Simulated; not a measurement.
Here is a calculation.

Contents of input.yaml:

```yaml
crystal:
  lattice:
    - [4.3397285508, 0.0, 0.0]
    - [-2.1698642754, 3.7583151705, 0.0]
    - [0.0, 0.0, 7.13261692]
  atoms:
    - { symbol: Eu, position: [0.0, 0.0, 0.0], spin: 8.5 }
    - { symbol: Cd, position: [0.3333333333, 0.6666666667, 0.63840882] }
    - { symbol: Cd, position: [0.6666666667, 0.3333333333, 0.36159118] }
    - { symbol: P, position: [0.3333333333, 0.6666666667, 0.24702766] }
    - { symbol: P, position: [0.6666666667, 0.3333333333, 0.75297234] }
hamiltonian:
  xc: pbesol
  pseudopotentials: { kind: paw }
magnetization:
  spin_polarized: true
kpoints:
  mp_grid: { grid: [7, 7, 4] }
scf:
  occupations: { method: fermi_dirac, width: 0.05 }
output:
  forces: true
  stress: true
  eigenvalues: true
  write_density: true
  write_potential: true
  elf: true
  volumetric_format: npy
```

Potentials or basis: built-in PAW.

Run with:

```bash
$ dft run input.yaml --threads 2 --pin off --max-ram 5632MiB --backend cpu --events-out ev --progress --plain --runs-dir out
```

Q: Predict the absolute moment.

A: 7.09 μB per cell.

Q: Estimate the pressure.

A: -2.9 GPa.

Q: Estimate the net moment.

A: 6.97 μB per cell.

Forces in eV/Å, atoms in the order of the input:
```
Eu   0.000  0.000  0.000
Cd   0.000  0.000  0.012
Cd   0.000  0.000 -0.012
P    0.000  0.000 -0.064
P    0.000  0.000  0.064
```

Caveat: spin-orbit coupling is left out, which moves the levels of the heavy elements; a cell with one magnetic atom can't hold antiferromagnetic order, which such compounds often take; without U or exact exchange the f levels are misplaced, which can close gaps and shift moments and volumes; the PAW data sets come from PBE, with cores solved anew for the run's functional, which leaves a small shift of forces and pressure. The state reached can hang on the start; a lower one may exist.

Cost: the PBEsol single point behind this (5 atoms in its input) took 5.2 s of wall time on 2 threads of AMD EPYC 9R45 (Zen 5), with a peak memory of 0.63 GiB. The host was shared with other jobs. The program was a development build.
